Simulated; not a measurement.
Zr3P: competing structures

Level of theory: DFT PBE, scalar-relativistic, plane waves, PAW. All cells share a 420 eV cutoff and Γ-centred k meshes spaced at most 0.3 Å⁻¹ (0.19 for metals, 2π included).

All energies are static (0 K, no zero-point motion). The comparison covers the computed candidates alone. For metals, differences of a few meV/atom aren't resolved. No run is spin-polarised.

| # | started from | space group | atoms | V (Å³/atom) | ΔE (meV/atom) | gap on mesh (eV) |
| --- | --- | --- | --- | --- | --- | --- |
| 1 | database cell | P4_2/n (No. 86) | 32 | 19.7 | 0 | 0.00 |
| 2 | Na3As type | P6_3/mmc (No. 194) | 8 | 19.7 | 426 | 0.00 |
| 3 | Cu3Au (L1_2) type | Pm-3m (No. 221) | 4 | 19.3 | 455 | 0.00 |
| 4 | TiAl3 (D0_22) type | I4/mmm (No. 139) | 4 | 19.7 | 534 | 0.00 |

The lowest structure: Space group P4_2/n (No. 86), tetragonal, a = 10.832 Å, c = 5.371 Å. Around Zr on Wyckoff site g (8 atoms of the primitive cell) lie 4 P at 2.75–2.84 Å and 8 Zr at 3.03–3.39 Å (next Zr at 3.68 Å); around Zr on Wyckoff site g (8 atoms of the primitive cell) lie 3 P at 2.69–2.86 Å and 10 Zr at 3.00–3.41 Å; Zr on Wyckoff site g (8 atoms of the primitive cell) is coordinated by 2 P at 2.73–2.78 Å, 2 Zr at 2.97–3.00 Å and 10 Zr at 3.21–3.41 Å; P has 9 Zr at 2.69–2.86 Å. Its energy against the elements is -0.89 eV/atom. Energies over the elements count from the lowest elemental structures computed at the same level, with no empirical corrections.

```
Zr P
1.0
    10.83171    0.00000    0.00000
     0.00000   10.83171    0.00000
     0.00000    0.00000    5.37064
Zr P
24 8
Direct
  0.86289 0.02734 0.27845
  0.47266 0.36289 0.77845
  0.52734 0.63711 0.77845
  0.13711 0.97266 0.27845
  0.63711 0.47266 0.22155
  0.02734 0.13711 0.72155
  0.97266 0.86289 0.72155
  0.36289 0.52734 0.22155
  0.82075 0.28479 0.98452
  0.21521 0.32075 0.48452
  0.78479 0.67925 0.48452
  0.17925 0.71521 0.98452
  0.67925 0.21521 0.51548
  0.28479 0.17925 0.01548
  0.71521 0.82075 0.01548
  0.32075 0.78479 0.51548
  0.41511 0.89254 0.03805
  0.60746 0.91510 0.53805
  0.39254 0.08489 0.53805
  0.58490 0.10746 0.03805
  0.08489 0.60746 0.46195
  0.89254 0.58490 0.96195
  0.10746 0.41511 0.96195
  0.91510 0.39254 0.46195
  0.29366 0.54094 0.71302
  0.95906 0.79366 0.21302
  0.04094 0.20634 0.21302
  0.70634 0.45906 0.71302
  0.20634 0.95906 0.78698
  0.54094 0.70634 0.28698
  0.45906 0.29366 0.28698
  0.79366 0.04094 0.78698
```

The second: Space group P6_3/mmc (No. 194), hexagonal, a = 4.722 Å, c = 8.161 Å. Zr on Wyckoff site b (2 atoms of the primitive cell) is coordinated by 3 P at 2.73 Å and 6 Zr at 3.07 Å; Zr on Wyckoff site f (4 atoms of the primitive cell) is coordinated by 1 P at 2.66 Å, 7 Zr at 2.84–3.07 Å and 3 P at 3.07 Å; P has 5 Zr at 2.66–2.73 Å and 6 Zr at 3.07 Å.

Run times: 9 of the runs behind this (inputs of 2 to 32 atoms) took 5.6 s to 7.4 min of wall time each (median 69 s), on 1 to 4 threads of AMD EPYC 7R43 (Zen 3) or Arm Neoverse V1 (where recorded). Launch command of the longest: `dft run input.yaml --threads 4 --pin off --max-ram 10240MiB --backend cpu --events-out ev --progress --plain --runs-dir out`. Some hosts were shared, so the times are rough. The program was a development build.
